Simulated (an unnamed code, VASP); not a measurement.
## Cross-check of PbSe between VASP and the unnamed code

One calculation is typed for both programs; each brings its own data sets and cutoff. How far apart do they land? The cell comes out of the VASP series on this material, whose earlier steps may have relaxed, scaled or displaced it; both programs get it as it stands.

Method: plane waves, with VASP 6.6.1 beside it; band structure at PBEsol, band structure at PBEsol, spin-orbit coupling and single point at PBEsol, spin-orbit coupling, in the unnamed code.

**1. The structure**

Symmetry: Fm-3m, No. 225, cubic system. Conventional cell: a = 6.121 Å, b = 6.121 Å, c = 6.121 Å, α = 90.00°, β = 90.00°, γ = 90.00°. Nearest to Pb lie 6 Se at 3.06 Å. Nearest to Se lie 6 Pb at 3.06 Å. Farther neighbours and most contacts between anions are not listed.

**2. The unnamed code: band structure, PBEsol**

The unnamed code runs on its default PAW (the set named soft_2) files.

Levels along a path test the potential and the projectors away from the mesh points.

Contents of input.yaml:

```yaml
crystal:
  lattice:
    - [0.0, 3.06065, 3.06065]
    - [3.06065, 0.0, 3.06065]
    - [3.06065, 3.06065, 0.0]
  atoms:
    - { symbol: Pb, position: [0.0, 0.0, 0.0] }
    - { symbol: Se, position: [0.5, 0.5, 0.5] }
hamiltonian:
  xc: pbesol
  pseudopotentials: { kind: paw }
kpoints:
  mp_grid: { grid: [12, 12, 12] }
  band_path:
    path:
      - [0.0, 0.0, 0.0]
      - [0.17391, 0.0, 0.17391]
      - [0.34783, 0.0, 0.34783]
      - [0.5, 0.0, 0.5]
      - [0.5, 0.08696, 0.58696]
      - [0.5, 0.18478, 0.68478]
      - [0.49457, 0.25543, 0.75]
      - [0.45109, 0.29891, 0.75]
      - [0.40761, 0.34239, 0.75]
      - [0.34239, 0.34239, 0.68478]
      - [0.21196, 0.21196, 0.42391]
      - [0.08152, 0.08152, 0.16304]
      - [0.04348, 0.04348, 0.04348]
      - [0.23913, 0.23913, 0.23913]
      - [0.41304, 0.41304, 0.41304]
      - [0.5, 0.5, 0.5]
      - [0.5163, 0.46739, 0.5163]
      - [0.55978, 0.38043, 0.55978]
      - [0.6087, 0.28261, 0.6087]
      - [0.60326, 0.25, 0.64674]
      - [0.55978, 0.25, 0.69022]
      - [0.5163, 0.25, 0.7337]
      - [0.5, 0.30435, 0.69565]
      - [0.5, 0.3913, 0.6087]
      - [0.5, 0.47826, 0.52174]
      - [0.47283, 0.47283, 0.55435]
      - [0.42391, 0.42391, 0.65217]
      - [0.38043, 0.38043, 0.73913]
      - [0.59239, 0.18478, 0.59239]
      - [0.54891, 0.09783, 0.54891]
      - [0.5, 0.0, 0.5]
    npoints: 1
scf:
  occupations: { method: gaussian, width: 0.02 }
  n_extra_bands: 7
output:
  forces: true
  stress: true
  eigenvalues: true
```

Run with:

```console
> dft run input.yaml --threads 2 --pin off --max-ram 4608MiB --backend cpu --events-out ev --progress --plain --runs-dir out
```

Numbers of over 12 decimals in the logs are rounded to 6 here.

Log:

```text
scf.n_extra_bands = 7 over 15 filled bands (N_el = 30.0): the run solves 22 bands
Engine: dft, aarch64-unknown-linux-gnu
Pseudopotentials: kind: paw
Pseudopotential: Pb, paw, valence charge 14, recommended cutoff 420 eV (normal), Pb.paw
Pseudopotential: Se, paw, valence charge 16, recommended cutoff 420 eV (normal), Se.paw
Functional definition: PBEsol
  exchange = pbesol_x
  correlation = pbesol_c
Crystal: 2 atoms, lattice volume = 57.342 Å³
Basis set: ecut = 420 eV, 1139 PW (Γ), exchange–correlation on 60×60×60 points (8 copies of the dense FFT grid, shifted against one another)
Bands: 22, of which v1, the nominal top of the filled ones, is band 15 counted from 1 (14 counted from 0)
Symmetry: 48 space group operations
Space group: Fm-3m (ITA 225), of the structure as read, at distance tolerance 3.9e-5 Å
k-points: 72 of 1728
Non-local potential: Pb, projectors of the file, l = 0: 2, l = 1: 2, l = 2: 2, l = 3: 2
Non-local potential: Se, projectors of the file, l = 0: 2, l = 1: 2, l = 2: 3, l = 3: 1
PAW form: soft (Blöchl's): semilocal exchange-correlation on the pseudo side does not see the compensation charge
PAW frozen core: Pb, regenerated for the run's functional, and the local potential with it (the file was generated under x = pbe(κ = 0.804, μ = 0.219515), c = pbe(β = 0.066725))
PAW frozen core: Se, regenerated for the run's functional, and the local potential with it (the file was generated under x = pbe(κ = 0.804, μ = 0.219515), c = pbe(β = 0.066725))
PAW one-centre angular grid: Pb, 590 points (default); XC on 64 Gauss nodes
PAW one-centre angular grid: Se, 590 points (default); XC on 64 Gauss nodes
Initial density: superposition of atomic densities (neutral atoms: chi_scale 0, normalization atom), corrected by the library's trained network
Initial wavefunctions: pseudopotential atomic-orbital guess
Functional: x = pbesol(κ = 0.804, μ = 0.123457), c = pbesol(β = 0.046)
SCF iter   1: F=—  HF=-17180.216736 eV  |F-HF|=—  |Δ(HF+E_count)|=         —  Δρ=2.34e-3  dr2=5.94e-3  ethr=1.77e-3  ⟨swp⟩=6.3  Hψ=7785  notcnv=0  defer=1
preconditioner: auto → none  [insulator: Δε(μ)=0.169 eV  Ē_g=17.758 eV  σ=0.020 eV  W_gap=1.00  n_scr=14 (ndim 8)  ℏωp=21.9 eV  f_vac=0.019  D(μ)=0.00/eV (n_scr^D=0)  ε∞_Penn≈2.5]
SCF iter   2: F=—  HF=-17180.214269 eV  |F-HF|=—  |Δ(HF+E_count)|=   2.47e-3  Δρ=1.11e-3  dr2=8.34e-4  ethr=1.98e-5  ⟨swp⟩=2.1  Hψ=2860  notcnv=0  defer=169
SCF iter   3: F=—  HF=-17180.214018 eV  |F-HF|=—  |Δ(HF+E_count)|=   2.50e-4  Δρ=3.46e-4  dr2=5.06e-5  ethr=2.78e-6  ⟨swp⟩=2.8  Hψ=2719  notcnv=0  defer=169
SCF iter   4: F=—  HF=-17180.214029 eV  |F-HF|=—  |Δ(HF+E_count)|=   1.10e-5  Δρ=1.15e-4  dr2=3.64e-6  ethr=1.69e-7  ⟨swp⟩=2.8  Hψ=2489  notcnv=0  defer=169
SCF iter   5: F=—  HF=-17180.214032 eV  |F-HF|=—  |Δ(HF+E_count)|=   2.72e-6  Δρ=2.92e-5  dr2=4.58e-7  ethr=1.21e-8  ⟨swp⟩=2.0  Hψ=2494  notcnv=0  defer=169
SCF iter   6: F=-17180.214032 eV  HF=-17180.214032 eV  |F-HF|=3.25e-8  |Δ(HF+E_count)|=   3.64e-7  Δρ=6.55e-6  dr2=2.37e-8  ethr=3.33e-10  ⟨swp⟩=9.0  Hψ=7898  notcnv=0
SCF 1 converged in 6 iterations: F = -17180.214032 eV  dr2 = 2.37e-8
  greatest PAW one-centre occupation: 1.000 electrons in one spin orbital (limit 2), on the Se atom at site 1 (counted from 0), in its partial waves of l = 2
NSCF: frozen V_eff on 31 k-points
SCF converged after 6 iterations
Free energy (F): -17180.214032 eV
Harris-Foulkes:  -17180.214032 eV  (|F-HF|=3.25e-8)
Internal energy: -17180.214032 eV  (E = F + TS)
E sigma→0 (E₀):  -17180.214032 eV
Fermi energy:    8.970737 eV
--- Per-component energies (eV) ---
  E_band       = -429.795923
  E_kinetic    = 405.949785
  E_local      = -3531.323098  (includes V_loc(G=0)·N_el)
  E_nonlocal   = -240.725820
  E_hartree    = 1640.781537
  E_xc         = -322.857729
  E_vxc        = -231.321269  (∫ρ·V_xc dr)
  E_paw        = -12121.401507  (= ΣΔE_a)
  E_vpaw       = -113.946656  (= ΣTr[D̂ρ^β])
  E_aug_tail   = -0.000508  (compensation charges beyond the density's cutoff)
  E_ewald      = -3011.707258
  E_core_change = 1.070567  (= ΣΔE_core)
  E_smearing   = -0.000000  (= −TS)
  E_closure    = 0.000000  (closes the sum)
  Σ components = -17180.214032   (vs F -17180.214032, Δ=0.00e0)
--- Forces (eV/Å), atoms counted from 1 ---
  atom   1  Pb    -0.00000000     0.00000000    -0.00000000
  atom   2  Se     0.00000000    -0.00000000    -0.00000000
  max |Σ_I F_I| component: 1.61e-30 eV/Å
--- Stress (GPa, compression-positive) ---
       -0.471343       0.000000       0.000000
        0.000000      -0.471343       0.000000
        0.000000      -0.000000      -0.471343
  P = ⅓ Tr σ = -0.4713 GPa (-4.713 kbar)
--- Band table (eV; the first three rows and the last of 72) ---
  k-point 0: bands = [... 11 lower, 2.5438, 6.9968, 6.9968, 6.9968, 13.5477, 13.5477, 13.5477, 15.3231, ... 3 higher]
  k-point 1: bands = [... 11 lower, 2.3603, 7.0150, 7.0150, 7.1263, 12.9690, 13.2071, 13.2071, 15.1889, ... 3 higher]
  k-point 2: bands = [... 11 lower, 1.8888, 7.0696, 7.0696, 7.4406, 11.9419, 12.4936, 12.4936, 15.0832, ... 3 higher]
  k-point 71: bands = [... 11 lower, 0.8383, 4.6097, 4.6097, 8.0863, 10.7066, 13.7593, 13.7593, 16.5365, ... 3 higher]
```

Run time: 2.6 s. Hardware: 2 threads of Arm Neoverse V2, shared host; peak memory 0.37 GiB.

The column dr2 measures how far the density is from self-consistency, as an energy; F and HF (Harris–Foulkes) agree once it is small.

**3. VASP: band structure, PBEsol**

The same cell, functional, mesh and smearing now go to VASP, with its own data sets and cutoff.

Lines of VASP's logs that name or quote its potential files are left out.

Contents of INCAR:

```
SYSTEM = PbSe
PREC = Accurate
ENCUT = 400
EDIFF = 1E-06
NELM = 100
ISMEAR = 0
SIGMA = 0.02
LREAL = .FALSE.
ALGO = Normal
GGA = PS
NBANDS = 22
LORBIT = 11
LWAVE = .FALSE.
LCHARG = .FALSE.
KPAR = 4
ISIF = 2
```

Contents of POSCAR:

```
PbSe
1.0
    0.0000000000      3.0606500000      3.0606500000
    3.0606500000      0.0000000000      3.0606500000
    3.0606500000      3.0606500000      0.0000000000
Pb Se
1 1
Direct
    0.0000000000      0.0000000000      0.0000000000
    0.5000000000      0.5000000000      0.5000000000
```

Contents of KPOINTS:

```
Automatic mesh
0
Gamma
12 12 12
0 0 0
```

Contents of KPOINTS_OPT:

```
Line mode
24
Line-mode
Reciprocal
  0.00000000   0.00000000   0.00000000 GAMMA
  0.50000000   0.00000000   0.50000000 X

  0.50000000   0.00000000   0.50000000 X
  0.50000000   0.25000000   0.75000000 W

  0.50000000   0.25000000   0.75000000 W
  0.37500000   0.37500000   0.75000000 K

  0.37500000   0.37500000   0.75000000 K
  0.00000000   0.00000000   0.00000000 GAMMA

  0.00000000   0.00000000   0.00000000 GAMMA
  0.50000000   0.50000000   0.50000000 L

  0.50000000   0.50000000   0.50000000 L
  0.62500000   0.25000000   0.62500000 U

  0.62500000   0.25000000   0.62500000 U
  0.50000000   0.25000000   0.75000000 W

  0.50000000   0.25000000   0.75000000 W
  0.50000000   0.50000000   0.50000000 L

  0.50000000   0.50000000   0.50000000 L
  0.37500000   0.37500000   0.75000000 K

  0.62500000   0.25000000   0.62500000 U
  0.50000000   0.00000000   0.50000000 X
```

The projector-augmented-wave data sets are Pb_d and Se (PBE family, release 64).

Run with:

```console
> mpirun -np 4 vasp_std
```

Log:

```text
[banner, memory and clock lines left out]
running    4 mpi-ranks, on    1 nodes
 distrk:  each k-point on    1 cores,    4 groups
 distr:  one band on    1 cores,    1 groups

 POSCAR found type information on POSCAR PbSe
 POSCAR found :  2 types and       2 ions
|                                                                             |
|               ----> ADVICE to this user running VASP <----                  |
|                                                                             |
|     You enforced a specific xc type in the INCAR file but a different       |
|     [... a line on the potential file left out ...]
|     I HOPE YOU KNOW WHAT YOU ARE DOING!                                     |
|                                                                             |

 LDA part: xc-table for (Slater+PW92), standard interpolation
 POSCAR, INCAR and KPOINTS ok, starting setup
 FFT: planning ... GRIDC
 FFT: planning ... GRID_SOFT
 FFT: planning ... GRID
 WAVECAR not read
 entering main loop
       N       E                     dE             d eps       ncg     rms          rms(c)
DAV:   1     0.154901541964E+03    0.15490E+03   -0.77488E+03  3218   0.765E+02
DAV:   2     0.286360720191E+01   -0.15204E+03   -0.14316E+03  3398   0.247E+02
DAV:   3    -0.889020158132E+01   -0.11754E+02   -0.11661E+02  3990   0.735E+01
DAV:   4    -0.917220127617E+01   -0.28200E+00   -0.28185E+00  3748   0.117E+01
DAV:   5    -0.918180791512E+01   -0.96066E-02   -0.96062E-02  4474   0.222E+00    0.266E+00
DAV:   6    -0.892223517173E+01    0.25957E+00   -0.50076E-01  5038   0.449E+00    0.152E+00
DAV:   7    -0.891504486072E+01    0.71903E-02   -0.92424E-02  3986   0.123E+00    0.789E-01
DAV:   8    -0.891565251314E+01   -0.60765E-03   -0.88027E-03  4030   0.807E-01    0.107E-01
DAV:   9    -0.891534799271E+01    0.30452E-03   -0.18953E-03  4874   0.324E-01    0.487E-02
DAV:  10    -0.891535941928E+01   -0.11427E-04   -0.16468E-04  3724   0.606E-02    0.176E-02
DAV:  11    -0.891536142718E+01   -0.20079E-05   -0.25228E-05  4430   0.396E-02    0.961E-03
DAV:  12    -0.891536111112E+01    0.31606E-06   -0.10949E-06  3034   0.900E-03
   1 F= -.89153611E+01 E0= -.89153611E+01  d E =-.270132E-14
 Start KPOINTS_OPT (optional k-point list driver)
k-point batch [1-72\240]
       N       E                     dE             ncg
DAV:   1     0.277675709007E+04   -0.33415E+05     3196
DAV:   2    -0.834169243598E+04   -0.11118E+05     3432
DAV:   3    -0.918812280575E+04   -0.84643E+03     4006
DAV:   4    -0.920849678638E+04   -0.20374E+02     3784
DAV:   5    -0.920924004318E+04   -0.74326E+00     4516
DAV:   6    -0.920926566928E+04   -0.25626E-01     4204
DAV:   7    -0.920926601383E+04   -0.34455E-03     4626
DAV:   8    -0.920926601718E+04   -0.33453E-05     3204
DAV:   9    -0.920926601770E+04   -0.51883E-06     2738
[...]
k-point batch [217-240\240]
       N       E                     dE             ncg
DAV:   1     0.265774075492E+05   -0.13643E+05     1062
DAV:   2     0.229422145350E+05   -0.36352E+04     1164
DAV:   3     0.226677858750E+05   -0.27443E+03     1370
DAV:   4     0.226612784637E+05   -0.65074E+01     1274
DAV:   5     0.226610577449E+05   -0.22072E+00     1456
DAV:   6     0.226610465802E+05   -0.11165E-01     1408
DAV:   7     0.226610463194E+05   -0.26080E-03     1532
DAV:   8     0.226610463181E+05   -0.13915E-05     1080
DAV:   9     0.226610463178E+05   -0.21889E-06      914
```

Parts of OUTCAR (step 3):

```text
ion  position               nearest neighbor table
   1  0.000  0.000  0.000-   2 3.06   2 3.06   2 3.06   2 3.06   2 3.06   2 3.06
   2  0.500  0.500  0.500-   1 3.06   1 3.06   1 3.06   1 3.06   1 3.06   1 3.06

  LATTYP: Found a face centered cubic cell.
 ALAT       =     6.1213000000

 Subroutine GETGRP returns: Found 48 space group operations
 (whereof 48 operations were pure point group operations)

The static configuration has the point symmetry O_h .

 Found     72 irreducible k-points:

   k-points           NKPTS =     72   k-points in BZ     NKDIM =     72   number of bands    NBANDS=     22

   dimension x,y,z NGX =    28 NGY =   28 NGZ =   28
   dimension x,y,z NGXF=    56 NGYF=   56 NGZF=   56

   ENCUT  =  400.0 eV  29.40 Ry    5.42 a.u.   7.06  7.06  7.06*2*pi/ulx,y,z

   NELECT =      20.0000    total number of electrons

 k-points in reciprocal lattice and weights: Automatic mesh
   0.00000000  0.00000000  0.00000000       0.001
   0.08333333  0.00000000  0.00000000       0.005
   0.16666667  0.00000000  0.00000000       0.005
   0.25000000  0.00000000  0.00000000       0.005
   0.33333333  0.00000000  0.00000000       0.005
   0.41666667  0.00000000  0.00000000       0.005
   0.50000000  0.00000000  0.00000000       0.002
   0.08333333  0.08333333  0.00000000       0.003
   0.16666667  0.08333333  0.00000000       0.014
[...]
-0.33333333  0.50000000  0.16666667       0.007
  -0.25000000  0.50000000  0.25000000       0.003

 average (electrostatic) potential at core
       1 -92.1338       2 -52.8834

 E-fermi :   5.0171

 k-point     1 :       0.0000    0.0000    0.0000
  band No.  band energies     occupation
    ...
      6      -8.6948      2.00000
      7      -1.4203      2.00000
      8       3.0414      2.00000
      9       3.0414      2.00000
     10       3.0414      2.00000
     11       9.5881      0.00000
     12       9.5881      0.00000
     13       9.5881      0.00000
     14      11.3593      0.00000
     15      11.3593      0.00000
    ...

 k-point     2 :       0.0833    0.0000    0.0000
  band No.  band energies     occupation
    ...
      6      -8.6413      2.00000
      7      -1.6039      2.00000
      8       3.0596      2.00000
      9       3.0596      2.00000
     10       3.1706      2.00000
     11       9.0095      0.00000
     12       9.2472      0.00000
     13       9.2472      0.00000
     14      11.2273      0.00000
     15      11.5234      0.00000
    ...

 k-point     3 :       0.1667    0.0000    0.0000
  band No.  band energies     occupation
    ...
      6      -8.4861      2.00000
      7      -2.0758      2.00000
      8       3.1142      2.00000
      9       3.1142      2.00000
     10       3.4842      2.00000
     11       7.9827      0.00000
     12       8.5332      0.00000
     13       8.5332      0.00000
     14      11.1232      0.00000
     15      11.9414      0.00000
    ...

  Total       -0.1778302     -0.1778302     -0.1778302      0.0000000      0.0000000     -0.0000000
  in kB       -4.9687252     -4.9687252     -4.9687252      0.0000000      0.0000000     -0.0000000
  external PRESSURE =      -4.9687252 kB  Pullay stress =       0.0000000 kB

  energy-cutoff  :      400.00
  volume of cell :       57.34
      direct lattice vectors                 reciprocal lattice vectors
     0.000000000  3.060650000  3.060650000    -0.163363991  0.163363991  0.163363991
     3.060650000  0.000000000  3.060650000     0.163363991 -0.163363991  0.163363991
     3.060650000  3.060650000  0.000000000     0.163363991  0.163363991 -0.163363991

 POSITION                                       TOTAL-FORCE (eV/Angst)
 -----------------------------------------------------------------------------------
      0.00000      0.00000      0.00000        -0.000000     -0.000000      0.000000
      3.06065      3.06065      3.06065         0.000000      0.000000     -0.000000
 -----------------------------------------------------------------------------------
    total drift:                               -0.000000      0.000000      0.000000

  FREE ENERGIE OF THE ION-ELECTRON SYSTEM (eV)
  ---------------------------------------------------
  free  energy   TOTEN  =        -8.9153611111 eV

  energy  without entropy=       -8.9153611111  energy(sigma->0) =       -8.91536111

 total charge
# of ion       s       p       d       tot
------------------------------------------
    1        1.464   0.541   9.838  11.843
    2        1.469   2.314   0.018   3.801
--------------------------------------------------
tot          2.933   2.856   9.856  15.644

[... 3 further parts left out ...]
```

The run ends at a pressure of -0.50 GPa.

**4. Side by side**

Known differences besides the PAW data sets themselves: the data sets hold 30 valence electrons in the unnamed code (default PAW (the set named soft_2) files) and 20 in VASP; the cutoff is 420 eV in the unnamed code and 400 eV in VASP; the unnamed code makes its cores anew for this functional, VASP keeps those of its PBE data sets; VASP leaves aspherical gradient terms in its spheres out (LASPH is not set), the unnamed code keeps them. Total energies have different zeros and are not compared.

Compared:

| quantity | unnamed code | VASP | difference |
| --- | --- | --- | --- |
| pressure (GPa) | -0.47 | -0.50 | +0.03 |
| gap over the path points (eV) | 0.199 | 0.202 | -0.003 |

Levels at points of the path, from each program's valence-band top (eV; 4 filled, then empty):

| k (reciprocal lattice) | unnamed code | VASP |
| --- | --- | --- |
| 0.000 0.000 0.000 | -6.33 -1.87 -1.87 -1.87 4.68 4.68 4.68 | -6.33 -1.87 -1.87 -1.87 4.68 4.68 4.68 |
| 0.174 0.000 0.174 | -7.05 -2.29 -2.29 -0.82 1.90 4.54 4.54 | -7.05 -2.28 -2.28 -0.82 1.90 4.54 4.54 |
| 0.348 0.000 0.348 | -7.58 -3.45 -2.99 -2.99 3.90 4.17 5.14 | -7.58 -3.45 -2.99 -2.99 3.90 4.17 5.15 |
| 0.500 0.000 0.500 | -7.40 -5.02 -3.25 -3.25 3.58 5.58 5.58 | -7.41 -5.02 -3.25 -3.25 3.58 5.58 5.58 |
| 0.500 0.087 0.587 | -7.60 -4.92 -3.42 -2.73 3.81 4.58 5.83 | -7.61 -4.92 -3.42 -2.73 3.81 4.58 5.83 |
| 0.500 0.185 0.685 | -7.95 -4.59 -3.90 -1.37 2.56 4.42 5.33 | -7.96 -4.58 -3.90 -1.37 2.56 4.43 5.33 |
| 0.495 0.255 0.750 | -8.03 -4.29 -4.23 -0.79 1.84 4.85 4.93 | -8.04 -4.29 -4.23 -0.79 1.84 4.85 4.93 |
| 0.451 0.299 0.750 | -8.04 -4.48 -3.82 -1.19 2.25 4.50 5.19 | -8.05 -4.48 -3.82 -1.19 2.26 4.51 5.20 |
| 0.408 0.342 0.750 | -8.05 -4.59 -3.18 -1.94 3.00 4.17 5.35 | -8.06 -4.59 -3.18 -1.94 3.00 4.17 5.36 |
| 0.342 0.342 0.685 | -8.24 -4.38 -2.46 -2.03 2.80 3.39 5.11 | -8.25 -4.38 -2.46 -2.03 2.81 3.40 5.12 |

Among the levels compared (up to four filled and three empty ones at each point), filled levels agree within 12 meV and empty ones within 7 meV. The unnamed code's pressure holds a Pulay correction of 0.02 GPa; VASP's holds none.

(Part 1 of 2 ends here.)

[Lines on the potential files, build, host, timing and source positions are cut from VASP's logs without a mark.]

[Logs are printed without paths, hosts, clocks, repeated set-up lines and the standing remarks that a program may print on its own settings, such as how far it seeks lower states.]

[Hosts, paths, dates, database ids (printed as entryN), source tags and the programs' standing remarks are cut or masked in the printed files.]
